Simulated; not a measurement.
## HfTe2 under changes of volume

One of the cells (32.358 Å³/atom); the others are scaled copies at fixed shape and fractional positions:

```xyz
3
Lattice="3.9924 0.0000 0.0000 -1.9962 3.4575 0.0000 0.0000 0.0000 7.0324" Properties=species:S:1:pos:R:3 pbc="T T T"
Hf    0.0000    0.0000    0.0000
Te    1.9962    1.1525    5.2933
Te    0.0000    2.3050    1.7391
```

The cell is a database's computed one.

- Program: an electronic-structure code
- Functional: PBE
- Potentials or basis: all-electron LAPW, scalar-relativistic
- Cutoff: 246 eV (chosen from the basis error)
- Basis error allowed: 0.001 eV/atom
- k mesh: 8 × 8 × 4
- Occupations: fermi-dirac, width 0.05 eV
- Spin: no spin polarisation

```tsv
volume (Å³/atom)	energy over the lowest point (meV/atom)	pressure (GPa)	largest force (eV/Å)
30.416	33.32	4.9	0.922
31.063	16.54	3.4	0.673
31.711	5.75	2.0	0.440
32.358	0.41	0.7	0.223
33.005	0.00	-0.5	0.021
33.652	?	?	?
34.299	12.03	-2.4	0.346
```

**Question.** What does the run at 33.652 Å³/atom give?

**Answer.** Energy over the lowest point 4.03 meV/atom; pressure -1.5 GPa; largest force 0.168 eV/Å.

Worked out: A Birch-Murnaghan fit of order 3 (a polynomial in V^(-2/3)) to the other rows has its minimum at 32.74 Å³/atom with B0 = V·E''(V) = 58 GPa and B' = 4.1 at fixed shape and positions, which overstates the stiffness. It gives 4.01 meV/atom at 33.652 Å³/atom, against the run's 4.03, and -dE/dV = -1.5 GPa, against -1.5.

Energies are extrapolated to zero smearing.

Caveats: this functional lacks dispersion, which binds the layers, so the pressure and a relaxed spacing across them are unreliable.

The runs don't all hold the same shells in valence.

Timing: 7 timed runs behind this (PBE single point; inputs of 3 atoms) took 17 to 19 s of wall time each (median 18 s), on 2 threads of Arm Neoverse V1. Launch command: `dft run input.yaml --threads 2 --pin off --max-ram 5120MiB --backend cpu --events-out ev --progress --plain --runs-dir out`. The hosts were shared with other jobs. The program was a development build.
